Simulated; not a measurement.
# ZrO2 (Pca2_1): single point with PBE+U

Aim: the single point of ZrO2 with PBE+U.

All numbers are computed with an electronic-structure code; they aren't measurements. Logs are shortened: lines on timing, memory, paths and dates and some standing lists are left out, and cuts for length are marked.

## Step 1: Starting point

Symmetry: Pca2_1, No. 29, orthorhombic system. Conventional cell: a = 5.260 Å, b = 5.068 Å, c = 5.077 Å, α = 90.00°, β = 90.00°, γ = 90.00°. Zr (site symmetry 1) has 7 O at 2.05 to 2.26 Å as nearest neighbours. O (site symmetry 1) has 4 Zr at 2.11 to 2.26 Å as nearest neighbours. O (site symmetry 1) is surrounded by 3 Zr at 2.05 to 2.15 Å.

Measurements of this composition are mostly on another form, of space group No. 14.

## Step 2: Single point, PBE+U

input.yaml

```yaml
crystal:
  lattice:
    - [5.26, 0.0, 0.0]
    - [0.0, 5.068, 0.0]
    - [0.0, 0.0, 5.077]
  atoms:
    - { symbol: Zr, position: [0.53, 0.733, 0.25] }
    - { symbol: Zr, position: [0.47, 0.267, 0.75] }
    - { symbol: Zr, position: [0.03, 0.267, 0.25] }
    - { symbol: Zr, position: [0.97, 0.733, 0.75] }
    - { symbol: O, position: [0.729, 0.463, 0.5] }
    - { symbol: O, position: [0.271, 0.537, 0.0] }
    - { symbol: O, position: [0.229, 0.537, 0.5] }
    - { symbol: O, position: [0.771, 0.463, 0.0] }
    - { symbol: O, position: [0.861, 0.932, 0.394] }
    - { symbol: O, position: [0.139, 0.068, 0.894] }
    - { symbol: O, position: [0.361, 0.068, 0.394] }
    - { symbol: O, position: [0.639, 0.932, 0.894] }
hamiltonian:
  xc: pbe
  pseudopotentials: { kind: paw }
  hubbard: { sites: [{ species: Zr, l: d, u_eff: 8.0 }] }
kpoints:
  mp_grid: { grid: [4, 4, 4] }
scf:
  occupations: { method: fermi_dirac, width: 0.05 }
output:
  forces: true
  stress: true
  eigenvalues: true
  write_density: true
  write_potential: true
  elf: true
  volumetric_format: npy
```

Potentials or basis: built-in PAW.

Launch:

```console
$ dft run input.yaml --threads 4 --pin off --max-ram 11264MiB --backend cpu --events-out ev --progress --plain --runs-dir out
```

The log of the run:

```text
Warning: RAYON_NUM_THREADS=4 ignored (pool sized by the plan → 4); use --threads N
Zr: projections on atomic orbitals take those of the free atom [Ar 3d10] 4s2 4p6 4d2 5s2, of charge +0.00 (hamiltonian.pseudopotentials.projection_atoms); the dataset's partial waves leave at most 4.4e-6 of an orbital's norm unspanned inside its sphere
O: projections on atomic orbitals take those of the free atom [He] 2s2 2p4, of charge +0.00 (hamiltonian.pseudopotentials.projection_atoms); the dataset's partial waves leave at most 1.9e-8 of an orbital's norm unspanned inside its sphere
Engine: dft, aarch64-unknown-linux-gnu
Pseudopotentials: kind: paw
Pseudopotential: Zr, paw, valence charge 12, recommended cutoff 420 eV (normal), Zr.paw
Pseudopotential: O, paw, valence charge 6, recommended cutoff 420 eV (normal), O.paw
Functional definition: PBE
  parameter kappa = 0.804
  parameter beta = 0.06672455060314922
  exchange = pbe_x(kappa = kappa, mu = beta*pi^2/3)
  correlation = pbe_c(beta = beta)
Crystal: 12 atoms, lattice volume = 135.341 Å³
Basis set: ecut = 420 eV, 2629 PW (Γ), exchange–correlation on 72×72×72 points (8 copies of the dense FFT grid, shifted against one another)
Bands: 60, of which v1, the nominal top of the filled ones, is band 48 counted from 1 (47 counted from 0)
Symmetry: 4 space group operations
Space group: Pca21 (ITA 29), of the structure as read, at distance tolerance 5.1e-5 Å
k-points: 27 of 64 (time reversal used)
Non-local potential: Zr, projectors of the file, l = 0: 3, l = 1: 2, l = 2: 2, l = 3: 2
Non-local potential: O, projectors of the file, l = 0: 2, l = 1: 2, l = 2: 1
PAW form: soft (Blöchl's): semilocal exchange-correlation on the pseudo side does not see the compensation charge
PAW one-centre angular grid: Zr, 590 points (default); XC on 64 Gauss nodes
PAW one-centre angular grid: O, 110 points (default); XC on 64 Gauss nodes
Initial density: superposition of atomic densities (chi_scale 0.1, normalization cell, long waves of neutral atoms under a Hubbard term (reshape's long-wave potential 0.01 eV rms, cloud 2.41 Å wide))
Initial wavefunctions: pseudopotential atomic-orbital guess
Functional: x = pbe(κ = 0.804, μ = 0.2195149727645171), c = pbe(β = 0.06672455060314922)
SCF iter   1: F=—  HF=-21272.531270 eV  |F-HF|=—  |Δ(HF+E_count)|=         —  Δρ=9.34e-2  dr2=1.24e1  ethr=3.10e-3  ⟨swp⟩=6.1  Hψ=6281  notcnv=0
preconditioner: auto → Resta (q_TF=auto, 2.577 Å⁻¹)  ε∞=3.6  [insulator: Δε(μ)=6.174 eV  Ē_g=18.649 eV  σ=0.050 eV  W_gap=1.00  n_scr=32 (ndim 8)  ℏωp=29.9 eV  f_vac=0.000  D(μ)=0.00/eV (n_scr^D=0)  ε∞_Penn≈3.6]
SCF iter   2: F=—  HF=-21270.262015 eV  |F-HF|=—  |Δ(HF+E_count)|=    2.27e0  Δρ=4.33e-2  dr2=1.15e0  ethr=3.10e-3  ⟨swp⟩=2.9  Hψ=3034  notcnv=0  defer=154
SCF iter   3: F=—  HF=-21270.395657 eV  |F-HF|=—  |Δ(HF+E_count)|=   1.34e-1  Δρ=2.18e-2  dr2=3.99e-1  ethr=1.20e-3  ⟨swp⟩=2.0  Hψ=1636  notcnv=0  defer=154
SCF iter   4: F=—  HF=-21270.519293 eV  |F-HF|=—  |Δ(HF+E_count)|=   1.24e-1  Δρ=2.32e-3  dr2=5.29e-3  ethr=4.15e-4  ⟨swp⟩=2.7  Hψ=2429  notcnv=0  defer=154
SCF iter   5: F=—  HF=-21270.525694 eV  |F-HF|=—  |Δ(HF+E_count)|=   6.40e-3  Δρ=8.02e-4  dr2=6.76e-4  ethr=5.51e-6  ⟨swp⟩=2.1  Hψ=2686  notcnv=0  defer=154
SCF iter   6: F=—  HF=-21270.526003 eV  |F-HF|=—  |Δ(HF+E_count)|=   3.09e-4  Δρ=4.95e-4  dr2=2.64e-4  ethr=7.04e-7  ⟨swp⟩=2.0  Hψ=2340  notcnv=0  defer=154
SCF iter   7: F=—  HF=-21270.525969 eV  |F-HF|=—  |Δ(HF+E_count)|=   3.36e-5  Δρ=9.49e-5  dr2=9.11e-6  ethr=2.75e-7  ⟨swp⟩=2.0  Hψ=2322  notcnv=0  defer=154
SCF iter   8: F=—  HF=-21270.525979 eV  |F-HF|=—  |Δ(HF+E_count)|=   9.64e-6  Δρ=1.83e-5  dr2=3.83e-7  ethr=9.49e-9  ⟨swp⟩=2.0  Hψ=2394  notcnv=0  defer=154
SCF iter   9: F=-21270.525979 eV  HF=-21270.525979 eV  |F-HF|=1.38e-8  |Δ(HF+E_count)|=   7.00e-7  Δρ=3.46e-6  dr2=1.38e-8  ethr=1.04e-10  ⟨swp⟩=18.3  Hψ=12818  notcnv=0
SCF 1 converged in 9 iterations: F = -21270.525979 eV  dr2 = 1.38e-8
SCF converged after 9 iterations
Free energy (F): -21270.525979 eV
Harris-Foulkes:  -21270.525979 eV  (|F-HF|=1.38e-8)
Internal energy: -21270.525979 eV  (E = F + TS)
E sigma→0 (E₀):  -21270.525979 eV
Fermi energy:    14.737093 eV
--- Per-component energies (eV) ---
  E_band       = -267.948533
  E_kinetic    = 2765.223161
  E_local      = -4740.727241  (includes V_loc(G=0)·N_el)
  E_nonlocal   = 679.284281
  E_hartree    = 1574.099725
  E_xc         = -1252.202223
  E_vxc        = -1536.555079  (∫ρ·V_xc dr)
  E_hubbard    = 23.234527  (on-site DFT+U / exact-exchange correction)
  E_vhub       = 17.434828  (the Hubbard potential's part of the band-sum identity)
  E_paw        = -13076.183827  (= ΣΔE_a)
  E_vpaw       = -600.830564  (= ΣTr[D̂ρ^β])
  E_aug_tail   = 0.020206  (compensation charges beyond the density's cutoff)
  E_ewald      = -7243.274588
  E_smearing   = -0.000000  (= −TS)
  E_closure    = 0.000000  (closes the sum)
  Σ components = -21270.525979   (vs F -21270.525979, Δ=0.00e0)
--- Forces (eV/Å), atoms counted from 1 ---
  atom   1  Zr    -0.00163354     0.26726904    -0.18371202
  atom   2  Zr     0.00163354    -0.26726904    -0.18371202
  atom   3  Zr    -0.00163354    -0.26726904    -0.18371202
  atom   4  Zr     0.00163354     0.26726904    -0.18371202
  atom   5  O      0.38915030    -0.02125930     0.08182742
  atom   6  O     -0.38915030     0.02125930     0.08182742
  atom   7  O      0.38915030     0.02125930     0.08182742
  atom   8  O     -0.38915030    -0.02125930     0.08182742
  atom   9  O      0.02145091    -0.11456094     0.10188156
  atom  10  O     -0.02145091     0.11456094     0.10188156
  atom  11  O      0.02145091     0.11456094     0.10188156
  atom  12  O     -0.02145091    -0.11456094     0.10188156
  max |Σ_I F_I| component: 1.22e-5 eV/Å
--- Stress (GPa, compression-positive) ---
       17.098117       0.000000       0.000000
        0.000000      17.603534       0.000000
        0.000000       0.000000      17.362016
  P = ⅓ Tr σ = 17.3546 GPa (173.546 kbar)
--- Band table (eV; the first three rows and the last of 27) ---
  k-point 0: bands = ["-37.1758", "-37.1055", "-37.1026", "-37.0999", "-15.6015", "-15.5831", "-15.5737", "-15.2237", "-15.1673", "-15.1410", "-15.1273", "-15.1175", "-15.0981", "-14.9742", "-14.9641", "-14.9601", "-5.9175", "-4.4367", "-4.2743", "-4.2591", "-3.7443", "-3.7208", "-3.6504", "-3.5978", "7.1477", "7.1661", "7.2359", "7.6280", "7.7384", "7.8772", "8.9765", "9.0134", "9.0240", "9.0992", "9.3904", "9.8102", "9.8537", "10.1517", "10.2388", "10.6453", "10.7108", "10.9348", "11.0520", "11.1032", "11.3462", "11.6838", "11.8846", "12.0449", "17.8571", "17.9317", "18.1448", "18.2868", "18.4605", "18.5005", "18.6372", "18.7423", "18.9616", "19.0363", "19.2444", "19.3388"]
  k-point 1: bands = ["-37.1659", "-37.1098", "-37.1091", "-37.1081", "-15.5268", "-15.5245", "-15.5128", "-15.2823", "-15.1811", "-15.1479", "-15.1420", "-15.1250", "-15.0666", "-15.0302", "-14.9948", "-14.9845", "-5.6510", "-4.4088", "-4.4038", "-4.2810", "-3.8290", "-3.6804", "-3.6718", "-3.5972", "7.1568", "7.3667", "7.6092", "7.7335", "7.9778", "8.2255", "8.6898", "8.7089", "8.9238", "9.1742", "9.1954", "9.7669", "9.9281", "9.9944", "10.2027", "10.4720", "10.5626", "10.7604", "10.9326", "11.1217", "11.2944", "11.6484", "11.8246", "11.9225", "17.7860", "18.0308", "18.1317", "18.3809", "18.4041", "18.5751", "18.7163", "18.7842", "18.9464", "19.3040", "19.3845", "19.3853"]
  k-point 2: bands = ["-37.1371", "-37.1371", "-37.1140", "-37.1140", "-15.4082", "-15.4082", "-15.3968", "-15.3968", "-15.2602", "-15.2602", "-15.1248", "-15.1248", "-15.0365", "-15.0365", "-15.0278", "-15.0278", "-5.0032", "-5.0032", "-4.3374", "-4.3374", "-3.7675", "-3.7675", "-3.6193", "-3.6193", "7.3753", "7.3753", "8.1606", "8.1606", "8.2469", "8.2469", "8.6045", "8.6045", "8.8447", "8.8447", "9.4864", "9.4864", "9.5887", "9.5887", "10.2210", "10.2210", "10.3444", "10.3444", "11.0607", "11.0607", "11.6317", "11.6317", "11.7976", "11.7976", "17.7153", "17.7153", "18.1972", "18.1972", "18.6122", "18.6122", "18.7453", "18.7453", "19.4574", "19.4574", "19.4628", "19.4628"]
  k-point 26: bands = ["-37.0993", "-37.0993", "-37.0993", "-37.0993", "-15.5725", "-15.5725", "-15.5725", "-15.5725", "-15.0560", "-15.0560", "-15.0560", "-15.0560", "-15.0150", "-15.0150", "-15.0150", "-15.0150", "-4.6902", "-4.6902", "-4.6902", "-4.6902", "-3.6903", "-3.6903", "-3.6903", "-3.6903", "8.1082", "8.1082", "8.1082", "8.1082", "8.3898", "8.3898", "8.3898", "8.3898", "9.2166", "9.2166", "9.2166", "9.2166", "9.9271", "9.9271", "9.9271", "9.9271", "10.4969", "10.4969", "10.4969", "10.4969", "11.2127", "11.2127", "11.2127", "11.2127", "17.6686", "17.6686", "17.6686", "17.6686", "18.6262", "18.6262", "18.6262", "18.6262", "18.9227", "18.9227", "18.9227", "18.9227"]
Occupation matrices written to <dir>
```

Run time: 11 s. Hardware: 4 threads of Arm Neoverse V1, shared host; peak memory 0.61 GiB.

Results:

```yaml
Free_energy: -21270.5260 eV
Pressure: 17.4 GPa
Largest_force: 0.398 eV/Å
Band_gap_on_the_k_mesh: 5.45 eV, indirect (least direct gap 5.66 eV)
```

Forces in eV/Å, atoms in the order of the input:
```
Zr  -0.002  0.267 -0.184
Zr   0.002 -0.267 -0.184
Zr  -0.002 -0.267 -0.184
Zr   0.002  0.267 -0.184
O    0.389 -0.021  0.082
O   -0.389  0.021  0.082
O    0.389  0.021  0.082
O   -0.389 -0.021  0.082
O    0.021 -0.115  0.102
O   -0.021  0.115  0.102
O    0.021  0.115  0.102
O   -0.021 -0.115  0.102
```

Stress tensor (GPa, compression positive):
```
17.10  0.00  0.00
 0.00 17.60  0.00
 0.00  0.00 17.36
```

Eigenvalues of the final occupation matrices:
| site | spin | trace | eigenvalues |
| --- | --- | --- | --- |
| site 1 | 1 | 0.91 | 0.11 0.12 0.18 0.24 0.26 |
| site 2 | 1 | 0.91 | 0.11 0.12 0.18 0.24 0.26 |
| site 3 | 1 | 0.91 | 0.11 0.12 0.18 0.24 0.26 |
| site 4 | 1 | 0.91 | 0.11 0.12 0.18 0.24 0.26 |

Caveat: the pressure holds a Pulay correction of +0.7 GPa for the finite cutoff. A k mesh can miss the band edges.
